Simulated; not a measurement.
BaGe$_{2}$ from LDA upwards

The starting cell is an entry of the Crystallography Open Database (1980):

```
CELL_PARAMETERS angstrom
-2.38450 2.38450 7.36850
2.38450 -2.38450 7.36850
2.38450 2.38450 -7.36850
ATOMIC_POSITIONS crystal
Ba 0.00000 0.00000 0.00000
Ba 0.75000 0.25000 0.50000
Ge 0.41678 0.41678 0.00000
Ge 0.16678 0.66678 0.50000
Ge 0.33322 0.83322 0.50000
Ge 0.58322 0.58322 0.00000
```

Atoms and cell were relaxed at zero pressure with plane-wave PAW DFT (one set of PAW datasets, made under PBE, for all functionals; 420 eV, r2SCAN 500 eV; 8×8×8 Γ-centred mesh, fermi-dirac occupations of width 0.100 eV; no spin polarisation, no spin-orbit coupling, no dispersion correction), keeping the symmetry (I4_1/amd, No. 141).

Which functional gives the smallest cell, and how wide is the spread?

The relaxed conventional cells:

| functional | a (Å) | c (Å) | volume (Å³/atom) | formation energy (eV/atom) |
| --- | --- | --- | --- | --- |
| LDA | 4.672 | 14.445 | 26.27 | -0.585 |
| PBEsol | 4.724 | 14.597 | 27.14 | -0.568 |
| PBE | 4.822 | 14.850 | 28.77 | -0.526 |
| r2SCAN | 4.801 | 14.700 | 28.24 | -0.582 |
| the entry | 4.769 | 14.737 | 27.93 | – |

LDA gives the smallest volume and PBE the largest, 9.5 % more, the usual order, since LDA overbinds and PBE's gradient terms loosen the lattice. Against the entry's volume: LDA -5.9 %, PBEsol -2.8 %, PBE +3.0 %, r2SCAN +1.1 %; r2SCAN comes nearest. The formation energies span 0.06 eV an atom.

Caveats: each relaxation keeps the start's symmetry, so a distorted cell may lie lower; computed cells are at 0 K with fixed nuclei, while the entry holds thermal expansion, often some tenths of a per cent in volume and more in soft crystals; formation energies are at zero smearing against the elements' usual phases under the same functional, gases as free molecules, uncorrected.

Time and hardware: 5 timed runs behind this (inputs of 6 atoms) took 54 s to 1.8 min of wall time each (median 61 s), on 2 threads of Arm Neoverse V2 or Intel Xeon Platinum 8375C (Ice Lake). Launch command: `dft run input.yaml --threads 2 --pin off --max-ram 5632MiB --backend cpu --events-out ev --progress --plain --runs-dir out`. The hosts were shared, so the times are rough. The program was a development build.
